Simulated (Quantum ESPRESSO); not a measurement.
# AlRh (Pm-3m) in Quantum ESPRESSO: notebook

One crystal, AlRh, is run at these levels: PBEsol; tasks: single point, equation of state.

Program: Quantum ESPRESSO 7.5. These are calculated values, not measurements. Logs are shortened: lines on timing, memory, paths and dates and some standing lists are left out, and cuts for length are marked.

## (1) Starting point

Symmetry: Pm-3m, No. 221, cubic system. Conventional cell: a = 2.977 Å, b = 2.977 Å, c = 2.977 Å, α = 90.00°, β = 90.00°, γ = 90.00°. Rh (site symmetry m-3m) is surrounded by 8 Al at 2.58 Å. Around Al (site symmetry m-3m) lie 8 Rh at 2.58 Å.

The cell comes from a database or a generator and needn't be the stable form of this composition.

## (2) Single point, PBEsol, 12.40 Å³/atom

The input, pw.in:

```
&CONTROL
  calculation = 'scf'
  prefix = 'pwscf'
  outdir = './tmp'
  pseudo_dir = './pseudo'
  tprnfor = .true.
  tstress = .true.
  disk_io = 'nowf'
/
&SYSTEM
  ibrav = 0
  nat = 2
  ntyp = 2
  ecutwfc = 45
  ecutrho = 360
  nbnd = 15
  occupations = 'smearing'
  smearing = 'fd'
  degauss = 0.00367493
/
&ELECTRONS
  conv_thr = 4d-10
  electron_maxstep = 120
  mixing_beta = 0.5
/
ATOMIC_SPECIES
Rh   102.9055 rh_pbesol_v1.4.uspp.F.UPF
Al    26.9815 al_pbesol_v1.uspp.F.UPF
CELL_PARAMETERS angstrom
   2.9165437328    0.0000000000    0.0000000000
   0.0000000000    2.9165437328    0.0000000000
   0.0000000000    0.0000000000    2.9165437328
ATOMIC_POSITIONS crystal
Rh     0.5000000000    0.5000000000    0.5000000000
Al     0.0000000000    0.0000000000    0.0000000000
K_POINTS automatic
9 9 9 0 0 0
```

Potentials or basis: GBRV 1.5 PBEsol.

On the command line:

```
$ OMP_NUM_THREADS=1 mpirun -n 2 pw.x -nk 2 -in pw.in > pw.out
```

pw.out:

```text
This program is part of the open-source Quantum ESPRESSO suite
     for quantum simulation of materials; please cite
[... 13 lines left out ...]
     --------------------
     sticks:   dense  smooth     PW     G-vecs:    dense   smooth      PW
     Sum         869     437    137                19309     6859    1237

     Using Slab Decomposition

     bravais-lattice index     =            0
     lattice parameter (alat)  =       5.5115  a.u.
     unit-cell volume          =     167.4180 (a.u.)^3
     number of atoms/cell      =            2
     number of atomic types    =            2
     number of electrons       =        18.00
     number of Kohn-Sham states=           15
     kinetic-energy cutoff     =      45.0000  Ry
     charge density cutoff     =     360.0000  Ry
     scf convergence threshold =      4.0E-10
     mixing beta               =       0.5000
     number of iterations used =            8  plain     mixing
     Exchange-correlation= SLA  PW   PSX  PSC
                           (   1   4  10   8   0   0   0)

     celldm(1)=   5.511469  celldm(2)=   0.000000  celldm(3)=   0.000000
     celldm(4)=   0.000000  celldm(5)=   0.000000  celldm(6)=   0.000000

     crystal axes: (cart. coord. in units of alat)
               a(1) = (   1.000000   0.000000   0.000000 )
               a(2) = (   0.000000   1.000000   0.000000 )
               a(3) = (   0.000000   0.000000   1.000000 )

     reciprocal axes: (cart. coord. in units 2 pi/alat)
               b(1) = (  1.000000  0.000000  0.000000 )
               b(2) = (  0.000000  1.000000  0.000000 )
               b(3) = (  0.000000  0.000000  1.000000 )

     PseudoPot. # 1 for Rh read from file:
     rh_pbesol_v1.4.uspp.F.UPF
     Pseudo is Ultrasoft + core correction, Zval = 15.0
     Generated by new atomic code, or converted to UPF format
     Using radial grid of  969 points,  7 beta functions with:
                l(1) =   0
                l(2) =   0
                l(3) =   1
                l(4) =   1
                l(5) =   2
                l(6) =   2
                l(7) =   2
     Q(r) pseudized with  8 coefficients,  rinner =    1.200   1.200   1.200
                                                       1.200   1.200

     PseudoPot. # 2 for Al read from file:
     al_pbesol_v1.uspp.F.UPF
     Pseudo is Ultrasoft + core correction, Zval =  3.0
     Generated by new atomic code, or converted to UPF format
     Using radial grid of  893 points,  3 beta functions with:
                l(1) =   0
                l(2) =   1
                l(3) =   2
     Q(r) pseudized with  8 coefficients,  rinner =    0.900   0.900   0.900
                                                       0.900   0.900

     atomic species   valence    mass     pseudopotential
     Rh               15.00   102.90550     Rh( 1.00)
     Al                3.00    26.98150     Al( 1.00)

     48 Sym. Ops., with inversion, found

   Cartesian axes

     site n.     atom                  positions (alat units)
         1        Rh     tau(   1) = (   0.5000000   0.5000000   0.5000000  )
         2        Al     tau(   2) = (   0.0000000   0.0000000   0.0000000  )

     number of k points=    35  Fermi-Dirac smearing, width (Ry)=  0.0037
                       cart. coord. in units 2pi/alat
        k(    1) = (   0.0000000   0.0000000   0.0000000), wk =   0.0027435
        k(    2) = (   0.0000000   0.0000000   0.1111111), wk =   0.0164609
        k(    3) = (   0.0000000   0.0000000   0.2222222), wk =   0.0164609
        k(    4) = (   0.0000000   0.0000000   0.3333333), wk =   0.0164609
        k(    5) = (   0.0000000   0.0000000   0.4444444), wk =   0.0164609
        k(    6) = (   0.0000000   0.1111111   0.1111111), wk =   0.0329218
[... 27 lines left out ...]
        k(   34) = (   0.3333333   0.4444444   0.4444444), wk =   0.0658436
        k(   35) = (   0.4444444   0.4444444   0.4444444), wk =   0.0219479

     Dense  grid:    19309 G-vectors     FFT dimensions: (  36,  36,  36)

     Smooth grid:     6859 G-vectors     FFT dimensions: (  24,  24,  24)

     Initial potential from superposition of free atoms

     starting charge      17.4976, renormalised to      18.0000

     negative rho (up, down):  5.304E-02 0.000E+00
     Starting wfcs are   16 randomized atomic wfcs

     Self-consistent Calculation

     iteration #  1     ecut=    45.00 Ry     beta= 0.50
     Davidson diagonalization with overlap
     ethr =  1.00E-02,  avg # of iterations =  4.7

     negative rho (up, down):  5.534E-02 0.000E+00

     total energy              =    -177.56483307 Ry
     estimated scf accuracy    <       0.96702132 Ry

     iteration #  2     ecut=    45.00 Ry     beta= 0.50
     Davidson diagonalization with overlap
     ethr =  5.37E-03,  avg # of iterations =  2.0

     negative rho (up, down):  5.445E-02 0.000E+00

     total energy              =    -177.83045670 Ry
     estimated scf accuracy    <       0.88577429 Ry

     iteration #  3     ecut=    45.00 Ry     beta= 0.50
     Davidson diagonalization with overlap
     ethr =  4.92E-03,  avg # of iterations =  1.3

     negative rho (up, down):  5.433E-02 0.000E+00

     total energy              =    -177.97923192 Ry
     estimated scf accuracy    <       0.00356118 Ry

     iteration #  4     ecut=    45.00 Ry     beta= 0.50
     Davidson diagonalization with overlap
     ethr =  1.98E-05,  avg # of iterations =  4.1

     negative rho (up, down):  5.444E-02 0.000E+00

     total energy              =    -177.98068463 Ry
     estimated scf accuracy    <       0.00103890 Ry

     iteration #  5     ecut=    45.00 Ry     beta= 0.50
     Davidson diagonalization with overlap
     ethr =  5.77E-06,  avg # of iterations =  1.2

     negative rho (up, down):  5.457E-02 0.000E+00

     total energy              =    -177.98068884 Ry
     estimated scf accuracy    <       0.00012035 Ry

     iteration #  6     ecut=    45.00 Ry     beta= 0.50
     Davidson diagonalization with overlap
     ethr =  6.69E-07,  avg # of iterations =  1.8

     negative rho (up, down):  5.457E-02 0.000E+00

     total energy              =    -177.98070769 Ry
     estimated scf accuracy    <       0.00000054 Ry

     iteration #  7     ecut=    45.00 Ry     beta= 0.50
[... 49 lines left out ...]

          k = 0.0000 0.1111 0.1111 (   855 PWs)   bands (ev):

   -29.1363 -29.1347 -29.1112   6.8435  12.4536  12.4905  15.3955  15.6412
    15.7577  21.9684  22.4065  23.8727  27.4292  29.0508  33.7147

          k = 0.0000 0.1111 0.2222 (   846 PWs)   bands (ev):

   -29.1919 -29.1303 -29.1063   7.5409  12.5789  12.7057  14.8426  15.1492
    15.7883  20.1791  23.1709  24.9799  26.7687  30.3819  33.1439

          k = 0.0000 0.1111 0.3333 (   845 PWs)   bands (ev):

   -29.2554 -29.1245 -29.1007   8.6105  12.2672  12.9566  14.4671  14.6363
    15.8716  18.7448  24.1464  26.1265  26.4466  30.9227  31.4770

          k = 0.0000 0.1111 0.4444 (   847 PWs)   bands (ev):

   -29.2966 -29.1207 -29.0971   9.9115  11.2719  13.1534  14.3216  14.3379
    15.9282  18.1466  24.4408  26.5078  28.0495  29.1372  30.1012

          k = 0.0000 0.2222 0.2222 (   858 PWs)   bands (ev):

   -29.1880 -29.1843 -29.1015   8.1861  12.6078  13.0473  14.3526  15.1473
    15.3660  20.2420  21.8962  26.0288  26.6730  31.4706  32.0474

          k = 0.0000 0.2222 0.3333 (   858 PWs)   bands (ev):

   -29.2491 -29.1796 -29.0959   9.1404  12.2567  13.3497  14.2773  14.7353
    15.3804  18.9735  22.5625  25.9252  27.3561  29.8671  31.9250

          k = 0.0000 0.2222 0.4444 (   850 PWs)   bands (ev):

   -29.2898 -29.1753 -29.0923  10.2045  11.4741  13.5396  14.4414  14.4486
    15.4432  18.1111  23.6819  24.9358  28.6648  28.7066  30.4980

          k = 0.0000 0.3333 0.3333 (   848 PWs)   bands (ev):

   -29.2432 -29.2403 -29.0905   9.7820  12.1522  13.9067  14.3045  14.8023
    14.9442  18.6410  21.8750  24.9497  28.1384  29.6256  31.9980

          k = 0.0000 0.3333 0.4444 (   851 PWs)   bands (ev):

   -29.2821 -29.2370 -29.0870  10.2075  12.1080  14.1560  14.5797  14.6565
    14.9595  17.8890  22.3838  23.6894  28.4187  29.5342  32.2485

          k = 0.0000 0.4444 0.4444 (   860 PWs)   bands (ev):

   -29.2772 -29.2768 -29.0834  10.1093  12.6755  14.6608  14.6811  14.8138
    14.8528  17.4217  21.6879  22.8361  28.1123  30.8277  32.0579

          k = 0.1111 0.1111 0.1111 (   847 PWs)   bands (ev):

   -29.1350 -29.1327 -29.1327   7.0810  12.5640  12.5640  15.3385  15.4790
    15.4790  22.3718  22.3718  22.9472  28.6952  28.6952  34.1932

          k = 0.1111 0.1111 0.2222 (   842 PWs)   bands (ev):

   -29.1896 -29.1290 -29.1276   7.7627  12.7162  12.7635  14.8725  14.8875
    15.5348  20.4973  23.2968  23.7112  27.9030  30.4962  32.7334

          k = 0.1111 0.1111 0.3333 (   852 PWs)   bands (ev):

   -29.2529 -29.1232 -29.1218   8.8023  12.3571  13.0293  14.2745  14.7401
    15.6319  18.9511  24.1705  24.8889  27.3268  30.1621  32.2007

          k = 0.1111 0.1111 0.4444 (   850 PWs)   bands (ev):

   -29.2940 -29.1194 -29.1181  10.0635  11.3470  13.2703  13.8702  14.8526
    15.6978  18.1864  24.4974  26.3204  27.4258  28.1306  31.0532

          k = 0.1111 0.2222 0.2222 (   851 PWs)   bands (ev):

   -29.1858 -29.1821 -29.1233   8.3888  12.7818  13.0673  14.4065  14.9116
    15.0819  20.6933  22.0608  24.3262  28.1352  31.3914  31.4102

          k = 0.1111 0.2222 0.3333 (   856 PWs)   bands (ev):

   -29.2466 -29.1774 -29.1175   9.3063  12.4323  13.2917  14.1060  14.8760
    15.1408  19.3116  22.7580  25.1772  27.1014  29.8395  31.8318

          k = 0.1111 0.2222 0.4444 (   853 PWs)   bands (ev):

   -29.2872 -29.1732 -29.1138  10.3030  11.6665  13.4681  13.7717  15.2135
    15.3379  18.2393  23.8744  25.2416  26.4638  28.6847  31.1720

          k = 0.1111 0.3333 0.3333 (   852 PWs)   bands (ev):

   -29.2408 -29.2380 -29.1119   9.9114  12.3344  13.5452  14.1031  15.0242
    15.0525  19.0797  21.9514  25.1973  26.2010  30.5694  31.5216

          k = 0.1111 0.3333 0.4444 (   854 PWs)   bands (ev):

   -29.2795 -29.2347 -29.1082  10.3132  12.2941  13.5061  13.9953  15.1303
    15.7306  18.1290  22.5020  23.7704  26.6116  29.9562  30.7934

          k = 0.1111 0.4444 0.4444 (   851 PWs)   bands (ev):

   -29.2747 -29.2743 -29.1045  10.2291  12.8965  13.5584  13.7325  15.9168
    16.0042  17.6138  21.7246  22.6883  26.9091  30.3626  30.6392

          k = 0.2222 0.2222 0.2222 (   847 PWs)   bands (ev):

   -29.1817 -29.1766 -29.1766   8.9492  13.0819  13.0819  14.5528  14.5528
    14.5716  21.7503  21.7503  23.0528  29.6558  29.6558  29.7088

          k = 0.2222 0.2222 0.3333 (   857 PWs)   bands (ev):

   -29.2405 -29.1735 -29.1704   9.7339  12.7568  12.9904  14.2151  14.7070
    15.0970  20.0184  23.0301  23.5264  27.7925  27.8240  30.7574

          k = 0.2222 0.2222 0.4444 (   849 PWs)   bands (ev):

   -29.2806 -29.1693 -29.1663  10.4945  12.1141  12.8534  14.1284  14.8224
    16.1159  18.5180  24.2380  24.3201  26.2031  26.3748  31.0282

          k = 0.2222 0.3333 0.3333 (   858 PWs)   bands (ev):

   -29.2347 -29.2320 -29.1656  10.2401  12.5139  12.8743  14.2907  15.2089
    15.3535  20.1481  22.0297  23.8795  25.9202  28.4788  29.1924

          k = 0.2222 0.3333 0.4444 (   857 PWs)   bands (ev):

   -29.2731 -29.2287 -29.1616  10.5859  12.3717  12.6068  14.2808  15.3745
    16.7016  18.7518  22.5554  23.7618  25.1354  27.4712  29.4971

          k = 0.2222 0.4444 0.4444 (   855 PWs)   bands (ev):

   -29.2684 -29.2680 -29.1576  10.5555  12.4483  12.5570  14.2139  16.6151
    17.2414  18.4284  21.6652  22.2267  25.5529  28.3316  28.5285

          k = 0.3333 0.3333 0.3333 (   856 PWs)   bands (ev):

   -29.2289 -29.2252 -29.2252  10.6220  12.2932  12.2932  15.3377  15.3377
    15.8163  21.5133  21.5133  22.1384  26.6519  27.0590  27.0590

          k = 0.3333 0.3333 0.4444 (   856 PWs)   bands (ev):

   -29.2659 -29.2231 -29.2208  10.8770  11.9703  12.0910  15.4136  15.7008
    17.4484  19.5252  21.8141  22.9415  25.2593  25.9346  27.7746

          k = 0.3333 0.4444 0.4444 (   869 PWs)   bands (ev):

   -29.2613 -29.2609 -29.2175  10.9758  11.7918  11.8390  15.6275  16.8459
    18.3665  19.7224  20.9013  21.8374  25.0272  26.5313  26.5745

          k = 0.4444 0.4444 0.4444 (   870 PWs)   bands (ev):

   -29.2568 -29.2562 -29.2562  11.2633  11.4649  11.4649  16.9222  16.9222
    19.4589  20.1817  20.8680  20.8680  25.1368  25.1368  25.5561

     the Fermi energy is    17.6910 ev

!    total energy              =    -177.98070794 Ry
     estimated scf accuracy    <          7.5E-11 Ry
     smearing contrib. (-TS)   =      -0.00015174 Ry
     internal energy E=F+TS    =    -177.98055620 Ry

     The total energy is F=E-TS. E is the sum of the following terms:
     one-electron contribution =     -47.99321599 Ry
     hartree contribution      =      37.94378790 Ry
     xc contribution           =     -34.37293105 Ry
     ewald contribution        =    -133.55819706 Ry

     convergence has been achieved in   9 iterations

     negative rho (up, down):  5.458E-02 0.000E+00

     Forces acting on atoms (cartesian axes, Ry/au):

     atom    1 type  1   force =     0.00000000    0.00000000    0.00000000
     atom    2 type  2   force =     0.00000000    0.00000000    0.00000000

     Total force =     0.000000     Total SCF correction =     0.000000

     Computing stress (Cartesian axis) and pressure

     negative rho (up, down):  5.458E-02 0.000E+00
          total   stress  (Ry/bohr**3)                   (kbar)     P=      137.34
   0.00093361   0.00000000   0.00000000          137.34        0.00        0.00
   0.00000000   0.00093361   0.00000000            0.00      137.34        0.00
   0.00000000   0.00000000   0.00093361            0.00        0.00      137.34

=------------------------------------------------------------------------------=
   JOB DONE.
=------------------------------------------------------------------------------=
```

Wall time 5.9 s (2 MPI ranks of Intel Xeon Platinum 8488C (Sapphire Rapids), shared host); peak memory 0.22 GiB.

What came out:

| Quantity | Value |
| --- | --- |
| Free energy | -2421.5509 eV |
| Pressure | 13.7 GPa |
| Band gap on the k mesh | none (metal or under the smearing width) |

## (3) Single point, PBEsol, 12.67 Å³/atom

Changes to pw.in since step 2:

```diff
@@ -29,5 +29,5 @@
 CELL_PARAMETERS angstrom
-   2.9165437328    0.0000000000    0.0000000000
-   0.0000000000    2.9165437328    0.0000000000
-   0.0000000000    0.0000000000    2.9165437328
+   2.9370834499    0.0000000000    0.0000000000
+   0.0000000000    2.9370834499    0.0000000000
+   0.0000000000    0.0000000000    2.9370834499
 ATOMIC_POSITIONS crystal
```

Potentials or basis: GBRV 1.5 PBEsol.

On the command line:

```
$ OMP_NUM_THREADS=1 mpirun -n 2 pw.x -nk 2 -in pw.in > pw.out
```

Wall time 5.8 s (2 MPI ranks of Intel Xeon Platinum 8488C (Sapphire Rapids), shared host); peak memory 0.22 GiB.

The run converged. Its results:

| Item | Value |
| --- | --- |
| Free energy | -2421.5870 eV |
| Pressure | 8.2 GPa |
| Band gap on the k mesh | none (metal or under the smearing width) |

## (4) Single point, PBEsol, 12.93 Å³/atom

Changes to pw.in since step 3:

```diff
@@ -29,5 +29,5 @@
 CELL_PARAMETERS angstrom
-   2.9370834499    0.0000000000    0.0000000000
-   0.0000000000    2.9370834499    0.0000000000
-   0.0000000000    0.0000000000    2.9370834499
+   2.9573398379    0.0000000000    0.0000000000
+   0.0000000000    2.9573398379    0.0000000000
+   0.0000000000    0.0000000000    2.9573398379
 ATOMIC_POSITIONS crystal
```

On the command line:

```
$ OMP_NUM_THREADS=1 mpirun -n 2 pw.x -nk 2 -in pw.in > pw.out
```

It took 6.3 s on 2 MPI ranks of Intel Xeon Platinum 8488C (Sapphire Rapids), shared host; peak memory 0.22 GiB.

Results (log left out):

- Free energy: -2421.6060 eV
- Pressure: 3.3 GPa
- Band gap on the k mesh: none (metal or under the smearing width)

## (5) Single point, PBEsol, 13.20 Å³/atom

Changes to pw.in since step 4:

```diff
@@ -29,5 +29,5 @@
 CELL_PARAMETERS angstrom
-   2.9573398379    0.0000000000    0.0000000000
-   0.0000000000    2.9573398379    0.0000000000
-   0.0000000000    0.0000000000    2.9573398379
+   2.9773224700    0.0000000000    0.0000000000
+   0.0000000000    2.9773224700    0.0000000000
+   0.0000000000    0.0000000000    2.9773224700
 ATOMIC_POSITIONS crystal
```

On the command line:

```
$ OMP_NUM_THREADS=1 mpirun -n 2 pw.x -nk 2 -in pw.in > pw.out
```

It took 5.5 s on 2 MPI ranks of Intel Xeon Platinum 8488C (Sapphire Rapids), shared host; peak memory 0.22 GiB.

Results (log left out):

- Free energy: -2421.6096 eV
- Pressure: -1.1 GPa
- Band gap on the k mesh: none (metal or under the smearing width)

## (6) Single point, PBEsol, 13.46 Å³/atom

Changes to pw.in since step 5:

```diff
@@ -29,5 +29,5 @@
 CELL_PARAMETERS angstrom
-   2.9773224700    0.0000000000    0.0000000000
-   0.0000000000    2.9773224700    0.0000000000
-   0.0000000000    0.0000000000    2.9773224700
+   2.9970404120    0.0000000000    0.0000000000
+   0.0000000000    2.9970404120    0.0000000000
+   0.0000000000    0.0000000000    2.9970404120
 ATOMIC_POSITIONS crystal
```

Potentials or basis: GBRV 1.5 PBEsol.

On the command line:

```
$ OMP_NUM_THREADS=1 mpirun -n 2 pw.x -nk 2 -in pw.in > pw.out
```

It took 5.9 s on 2 MPI ranks of Intel Xeon Platinum 8488C (Sapphire Rapids), shared host; peak memory 0.22 GiB.

It converged, with:

```
Free energy            : -2421.5994 eV
Pressure               : -5.0 GPa
Band gap on the k mesh : none (metal or under the smearing width)
```

## (7) Single point, PBEsol, 13.72 Å³/atom

Changes to pw.in since step 6:

```diff
@@ -29,5 +29,5 @@
 CELL_PARAMETERS angstrom
-   2.9970404120    0.0000000000    0.0000000000
-   0.0000000000    2.9970404120    0.0000000000
-   0.0000000000    0.0000000000    2.9970404120
+   3.0165022587    0.0000000000    0.0000000000
+   0.0000000000    3.0165022587    0.0000000000
+   0.0000000000    0.0000000000    3.0165022587
 ATOMIC_POSITIONS crystal
```

On the command line:

```
$ OMP_NUM_THREADS=1 mpirun -n 2 pw.x -nk 2 -in pw.in > pw.out
```

Wall time 5.8 s (2 MPI ranks of Intel Xeon Platinum 8488C (Sapphire Rapids), shared host); peak memory 0.24 GiB.

Results (log left out):

| Item | Value |
| --- | --- |
| Free energy | -2421.5770 eV |
| Pressure | -8.6 GPa |
| Band gap on the k mesh | none (metal or under the smearing width) |

## (8) Single point, PBEsol, 13.99 Å³/atom

Changes to pw.in since step 7:

```diff
@@ -29,5 +29,5 @@
 CELL_PARAMETERS angstrom
-   3.0165022587    0.0000000000    0.0000000000
-   0.0000000000    3.0165022587    0.0000000000
-   0.0000000000    0.0000000000    3.0165022587
+   3.0357161669    0.0000000000    0.0000000000
+   0.0000000000    3.0357161669    0.0000000000
+   0.0000000000    0.0000000000    3.0357161669
 ATOMIC_POSITIONS crystal
```

On the command line:

```
$ OMP_NUM_THREADS=1 mpirun -n 2 pw.x -nk 2 -in pw.in > pw.out
```

It took 5.7 s on 2 MPI ranks of Intel Xeon Platinum 8488C (Sapphire Rapids), shared host; peak memory 0.24 GiB.

It converged, with:

```
Free energy            : -2421.5436 eV
Pressure               : -11.7 GPa
Band gap on the k mesh : none (metal or under the smearing width)
```

## (9) Equation of state, PBEsol

Potentials or basis: GBRV 1.5 PBEsol.

No new run: the results of the series are fitted here.

What came out:

* Equilibrium volume: 13.13 Å³/atom
* Bulk modulus: 213 GPa
* Pressure derivative of the bulk modulus: 4.5

Energy against volume, from the lowest point:
```csv
volume (Å³/atom),energy (meV/atom)
12.404,29.33
12.668,11.28
12.932,1.80
13.196,0.00
13.460,5.06
13.724,16.27
13.988,32.97
```
